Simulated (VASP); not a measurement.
# KNbO₃, energy difference of two geometries: which settings are enough?

KNbO₃, P4mm (no. 99), 5 atoms in the cell. RevPBE, energy difference of two geometries; PAW potentials Nb_sv, K_sv, O (PBE set). VASP 6.6.1.

Wanted: energy difference within 0.5 meV/atom.

What the run is for: energy difference; Second geometry: volume scaled by 1.04.

Caution: the series after EDIFF ran at its loose choice, so their scatter is partly unfinished convergence.

The series start from Plane-wave cutoff (eV): 520; k-point mesh: 6 × 6 × 6; Precision mode (PREC): Accurate; Electronic threshold (eV): 1e-6; Aspherical gradient terms in the spheres (LASPH): yes. Each series keeps the choices made before it, and each single choice may use up half of a tolerance. Times cover all steps of a run.

## Plane-wave cutoff (eV)

| Plane-wave cutoff (eV) | Energy difference (meV/atom) | Time (s) |
|---|---|---|
| 320 | -10.28 | 12 |
| 400 | -9.13 | 24 |
| 460 | -9.55 | 26 |
| 520 | -9.48 | 30 |
| 600 | -9.40 | 34 |
| 700 | -9.29 | 48 |
| 840 (reference) | -9.23 | 64 |

Chosen: 520, the loosest value from which every tighter one stays within half of the tolerance.

## k-point mesh

| k-point mesh | Energy difference (meV/atom) |
|---|---|
| 2 × 2 × 2 | -13.01 |
| 3 × 3 × 3 | -9.74 |
| 4 × 4 × 4 | -9.45 |
| 5 × 5 × 5 | -9.46 |
| 6 × 6 × 6 | -9.48 |
| 7 × 7 × 7 | -9.49 |
| 9 × 9 × 9 | -9.49 |
| 11 × 11 × 11 (reference) | -9.48 |

Chosen: 4 × 4 × 4.

## Precision mode (PREC)

| Precision mode (PREC) | Energy difference (meV/atom) |
|---|---|
| SingleN | -9.46 |
| Normal | -9.46 |
| Accurate (reference) | -9.45 |

Chosen: SingleN.

## Electronic threshold (eV)

| Electronic threshold (eV) | Energy difference (meV/atom) | Time (s) |
|---|---|---|
| 0.001 | -9.45 | 7.1 |
| 0.0001 | -9.46 | 7.5 |
| 1e-5 | -9.46 | 8.4 |
| 1e-6 | -9.46 | 9.8 |
| 1e-7 | -9.46 | 10 |
| 1e-8 (reference) | -9.46 | 10 |

Chosen: 0.001.

## Aspherical gradient terms in the spheres (LASPH)

| Aspherical gradient terms in the spheres (LASPH) | Energy difference (meV/atom) | Time (s) |
|---|---|---|
| yes | -9.45 | 7.1 |
| no | -9.45 | 6.0 |

Chosen: yes; no other choice that stays within half of the tolerance saves 30 % of the time.

## All choices together

| Input | Energy difference (meV/atom) |
|---|---|
| the program's defaults (naive) | -10.00 |
| chosen settings | -9.45 |
| reference settings throughout | -9.24 |

The tolerance is met.

## The input

INCAR:
```
GGA      = RE             # functional
ISMEAR   = 0              # smearing method
SIGMA    = 0.03           # smearing width, eV
LWAVE    = False          # write WAVECAR
LCHARG   = False          # write CHGCAR
ISIF     = 2              # what is computed and relaxed
PREC     = SingleN        # precision mode
LASPH    = True           # aspherical terms in the spheres
LREAL    = False          # projectors in reciprocal space
ALGO     = Normal         # electronic algorithm
EDIFF    = 0.001          # SCF threshold, eV
NELM     = 120            # most SCF steps
GGA_COMPAT= False        
ENCUT    = 520            # plane-wave cutoff, eV
EFERMI   = MIDGAP       
KPAR     = 2             
```

KPOINTS:
```
Automatic mesh
0
Gamma
  4 4 4
  0 0 0
```

POSCAR.step1:
```
KNbO3
1.0
    3.9960000000      0.0000000000      0.0000000000
    0.0000000000      3.9960000000      0.0000000000
    0.0000000000      0.0000000000      4.0630000000
Nb K O
1 1 3
Direct
    0.5000000000      0.5000000000      0.5000000000
    0.0000000000      0.0000000000      0.0180000000
    0.0000000000      0.5000000000      0.5400000000
    0.5000000000      0.0000000000      0.5400000000
    0.5000000000      0.5000000000      0.0440000000
```

POSCAR.step2:
```
KNbO3
1.0
    4.0485849777      0.0000000000      0.0000000000
    0.0000000000      4.0485849777      0.0000000000
    0.0000000000      0.0000000000      4.1164666577
Nb K O
1 1 3
Direct
    0.5000000000      0.5000000000      0.5000000000
    0.0000000000      0.0000000000      0.0180000000
    0.0000000000      0.5000000000      0.5400000000
    0.5000000000      0.0000000000      0.5400000000
    0.5000000000      0.5000000000      0.0440000000
```

Commands (each step's output is kept before the next begins):
```
cat potpaw_PBE.64/Nb_sv/POTCAR potpaw_PBE.64/K_sv/POTCAR potpaw_PBE.64/O/POTCAR > POTCAR
cp POSCAR.step1 POSCAR
mpirun -np 2 vasp_std > vasp.out
cp POSCAR.step2 POSCAR
mpirun -np 2 vasp_std > vasp.out
```

The chosen input took VASP 6.6.1 7.1 s on 2 cores (Intel Xeon 6975P-C (Granite Rapids)), a shared host.

## An input that fails: one k point for a small cell

It runs to its end, but against the unchanged starting input it is off by 115.49 meV/atom in the energy difference.

k mesh: 6 × 6 × 6 becomes 1 × 1 × 1.

Changes against the starting input:
```
(all steps)
- NELM = 120
- KPAR = 2
+ NELM = 58
```
